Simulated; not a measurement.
**Is this MnSiIr structure a true minimum?**

It was relaxed at this level from a Materials Project cell.

Method: DFT PBE, scalar-relativistic, plane waves, PAW. Settings: cutoff 420 eV, Γ-centred mesh 6×10×6 on the computed 12-atom cell, Gaussian smearing of 0.10 eV; collinear spin from starting moments 3.8 3.8 3.8 3.8 0.0 0.0 0.0 0.0 0.2 0.2 0.2 0.2 μB.

The cell below (12 atoms, space group Pnma (No. 62)) is relaxed within its symmetry.

```
CELL_PARAMETERS angstrom
6.03525 0.00000 0.00000
0.00000 3.85500 0.00000
0.00000 0.00000 7.23952
ATOMIC_POSITIONS crystal
Mn 0.96840 0.75000 0.81896
Mn 0.03160 0.25000 0.18104
Mn 0.46840 0.75000 0.68104
Mn 0.53160 0.25000 0.31896
Si 0.26641 0.25000 0.87710
Si 0.73359 0.75000 0.12290
Si 0.76641 0.25000 0.62290
Si 0.23359 0.75000 0.37710
Ir 0.66358 0.25000 0.93671
Ir 0.33642 0.75000 0.06329
Ir 0.16358 0.25000 0.56329
Ir 0.83642 0.75000 0.43671
```

For the test it was strained at random (σ = 1.5 % a component), the atoms were moved at random (σ = 0.10 Å), and all was relaxed again on a coarse 6×4×4 mesh (in the run’s order of axes) with 0.20 eV smearing, with no symmetry imposed.

These runs have no spin–orbit coupling, which can matter for Ir. The magnetic state reached may not be the lowest.

Q: Does it come back?

A: It returns, within 1 meV/atom of the unmoved cell on that mesh and with the same symmetry when read at 0.1 Å. So it is stable against the distortions that fit this cell and that this random move excites. Modes that don't fit the cell aren't tested.

Wall times with 12 atoms in the input, where recorded: PBE single point, 25 s; PBE cell relaxation (2 runs), 5.2 to 6 min each. They ran on 4 threads of Intel Xeon Platinum 8259CL (Skylake/Cascade Lake). Launch command: `dft run input.yaml --threads 4 --pin off --max-ram 8192MiB --backend cpu --events-out ev --progress --plain --runs-dir out`. Each time covers all that its run computed. The hosts were shared, and the program was a development build.
